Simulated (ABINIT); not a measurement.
NbB2:

```xyz
3
Lattice="3.0860 0.0000 0.0000 -1.5430 2.6726 0.0000 0.0000 0.0000 3.3060" Properties=species:S:1:pos:R:3 pbc="T T T"
Nb    0.0000    0.0000    0.0000
B     1.5430    0.8909    1.6530
B     0.0000    1.7817    1.6530
```

Program: ABINIT 10.8.3 (patched build). Alike in all runs: no spin polarisation; cell as given; smearing fermi-dirac 0.05 eV.

Problem. Order these runs on this cell by their pressure, lowest first.
A. level HSE06; potentials or basis SPMS NC PBE v1.0; k mesh 4 × 4 × 3; cutoff (eV) 707; share of exact exchange 0.5; most SCF steps 60; mesh quality coarse
B. level AM05; potentials or basis JTH PAW PBE v2.0; k mesh 10 × 10 × 8; cutoff (eV) 517; fine-grid cutoff 1034.03 eV; mesh quality not flagged
C. level r2SCAN; potentials or basis JTH PAW PBE v2.0; k mesh 10 × 10 × 8; cutoff (eV) 517; fine-grid cutoff 1034.03 eV; mesh quality not flagged
D. level BLYP; potentials or basis JTH PAW PBE v2.0; k mesh 10 × 10 × 8; cutoff (eV) 517; fine-grid cutoff 1034.03 eV; mesh quality not flagged
E. level SCAN; potentials or basis JTH PAW PBE v2.0; k mesh 10 × 10 × 8; cutoff (eV) 517; fine-grid cutoff 1034.03 eV; mesh quality not flagged

Solution. A (-4.4 GPa), B (-1.1 GPa), E (2.5 GPa), C (4.3 GPa), D (14.6 GPa).

Caveats: some runs use coarse meshes; the PAW data sets were made with another functional, which shifts forces and pressure a little (some runs); the atomic spheres overlap (some runs); Libxc's HSE differs a little from that of other programs (some runs); the potentials were made for another functional, which shifts forces and pressure (some runs).

Wall time of the runs with 3 atoms in the input: BLYP band structure, 38 s on one thread; AM05 band structure, 41 s on one thread; r2SCAN band structure, 1.9 min on one thread; SCAN band structure, 1.9 min on one thread; HSE06 single point, 4.8 min on 4 MPI ranks. They ran on Arm Neoverse V1 or Arm Neoverse V2. Launch command of the longest: `mpirun --bind-to none -np 4 abinit run.abi > log 2>&1`. Each time covers all that its run computed. The hosts were shared with other jobs.
